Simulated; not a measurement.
A relaxation computed with an electronic-structure code, from input to last step.

```yaml
crystal:
  lattice:
    - [4.095, 0.0, 0.0]
    - [0.0, 4.095, 0.0]
    - [0.0, 0.0, 4.095]
  atoms:
    - { symbol: Sc, position: [0.0, 0.0, 0.0] }
    - { symbol: Ga, position: [0.0, 0.5, 0.5] }
    - { symbol: Ga, position: [0.5, 0.0, 0.5] }
    - { symbol: Ga, position: [0.5, 0.5, 0.0] }
basis:
  ecutwfc: 420
kpoints:
  mp_grid: { grid: [10, 10, 10] }
hamiltonian:
  xc: pbe
scf:
  occupations: { method: gaussian, width: 0.1 }
output:
  forces: true
  stress: true
  eigenvalues: true
  write_density: true
  write_potential: true
  elf: true
  volumetric_format: npy
relax:
  adjacent_minimum: "off"
  f_tol: 0.005
  max_steps: 80
  cell: { stress_tol: 0.05 }
```

```bash
dft run input.yaml --threads 1 --pin off --max-ram 2560MiB --backend cpu --events-out ev --progress --plain --runs-dir out
```

These are results of DFT PBE, scalar-relativistic, plane waves, PAW, not measurements.

Of 4 frames 4 are shown, positions in Å and forces in eV/Å; the SCF threshold varies from step to step. Steps run on the plane waves of an earlier cell, with a Pulay correction in the pressure. The basis is chosen afresh for the last frame, the zero of the energies, and at times for earlier ones too; energy and pressure step there, also at an unchanged geometry.

```xyz
4
Lattice="4.0950 0.0000 0.0000 0.0000 4.0950 0.0000 0.0000 0.0000 4.0950" Properties=species:S:1:pos:R:3:forces:R:3 pbc="T T T" step=1 free_energy_over_end_meV_per_atom=1.34 pressure_GPa=1.39
Sc    0.0000    0.0000    0.0000    0.0000    0.0000    0.0000
Ga    0.0000    2.0475    2.0475    0.0000    0.0000    0.0000
Ga    2.0475    0.0000    2.0475    0.0000    0.0000    0.0000
Ga    2.0475    2.0475    0.0000    0.0000    0.0000    0.0000
4
Lattice="4.1321 0.0000 0.0000 0.0000 4.1321 0.0000 0.0000 0.0000 4.1321" Properties=species:S:1:pos:R:3:forces:R:3 pbc="T T T" step=2 free_energy_over_end_meV_per_atom=0.46 pressure_GPa=-0.63
Sc    0.0000    0.0000    0.0000    0.0000    0.0000    0.0000
Ga    0.0000    2.0661    2.0661    0.0000    0.0000    0.0000
Ga    2.0661    0.0000    2.0661    0.0000    0.0000    0.0000
Ga    2.0661    2.0661    0.0000    0.0000    0.0000    0.0000
4
Lattice="4.1204 0.0000 0.0000 0.0000 4.1204 0.0000 0.0000 0.0000 4.1204" Properties=species:S:1:pos:R:3:forces:R:3 pbc="T T T" step=3 free_energy_over_end_meV_per_atom=0.11 pressure_GPa=-0.02
Sc    0.0000    0.0000    0.0000    0.0000    0.0000    0.0000
Ga    0.0000    2.0602    2.0602    0.0000    0.0000    0.0000
Ga    2.0602    0.0000    2.0602    0.0000    0.0000    0.0000
Ga    2.0602    2.0602    0.0000    0.0000    0.0000    0.0000
4
Lattice="4.1204 0.0000 0.0000 0.0000 4.1204 0.0000 0.0000 0.0000 4.1204" Properties=species:S:1:pos:R:3:forces:R:3 pbc="T T T" step=4 free_energy_over_end_meV_per_atom=0.00 pressure_GPa=-0.02
Sc    0.0000    0.0000    0.0000    0.0000    0.0000    0.0000
Ga    0.0000    2.0602    2.0602    0.0000    0.0000    0.0000
Ga    2.0602    0.0000    2.0602    0.0000    0.0000    0.0000
Ga    2.0602    2.0602    0.0000    0.0000    0.0000    0.0000
```

It took 23 s on 1 thread of Intel(R) Xeon(R) Platinum 8375C CPU @ 2.90GHz (Ice Lake) (shared host), peak memory 0.48 GiB.